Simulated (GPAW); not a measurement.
Runs of GPAW 26.7.0 on CsPbCl3. The structure is cubic, space group Pm-3m (No. 221). The conventional cell has a = 5.605 Å, b = 5.605 Å, c = 5.605 Å, α = 90.00°, β = 90.00°, γ = 90.00°. Around Pb (site symmetry m-3m) lie 6 Cl at 2.80 Å. Cs (site symmetry m-3m) has 12 Cl at 3.96 Å as nearest neighbours. Cl (site symmetry 4/mmm) is surrounded by 2 Pb at 2.80 Å. 

```tsv
task	level	potentials or basis	cell	k mesh	cutoff (eV)	maxiter	convergence	band path	band points	optimizer	gap on the mesh (eV)	pressure (GPa)
single point	LDA	the program's PAW data sets (release 1.2.1) made for this functional, pw	as given	4 × 4 × 4	450	120	default	-	-	-	1.68	-1.5
single point	PBEsol	PAW data sets generated in the run's folder for this functional, pw	as given	5 × 5 × 5	600	150	-	-	-	-	2.81	0.0
band structure	PBEsol	PAW data sets generated in the run's folder for this functional, pw	as given	5 × 5 × 5	600	150	-	GXMGRX,MR	100	-	-	0.0
relaxation of cell and atoms	PBEsol	PAW data sets generated in the run's folder for this functional, pw	relaxed to 2 GPa	5 × 5 × 5	600	150	density=1e-05 forces=0.0001	-	-	BFGS	(a)	2.0
```

Alike in all rows: no spin polarisation; smearing fermi-dirac 0.05 eV.

Problem. Estimate the missing entries.

Solution. (a) 2.64.

Caveats: spin-orbit coupling is left out, which as a rule narrows the gap of such compounds by several tenths of an eV (some runs); an odd mesh through Γ misses points on the zone boundary, where band edges often lie (some runs); the cutoff is short for stress and forces, so pressures can be off by a GPa or more (some runs); spin-orbit coupling is left out, which moves the levels of the heavy elements (some runs); the real-space grid changes only in steps as the cell moves (some runs).

A k mesh can miss the band edges, and the runs leave out spin-orbit coupling on Cs, Pb.

Wall times with 5 atoms in the input: LDA single point, 18 s; PBEsol single point, 39 s; PBEsol cell relaxation, 2.2 min; PBEsol band structure, 7.5 min. They ran on one thread of Arm Neoverse V1 or Arm Neoverse V2. Each time covers all that its run computed. The hosts were shared with other jobs, which can slow a run.
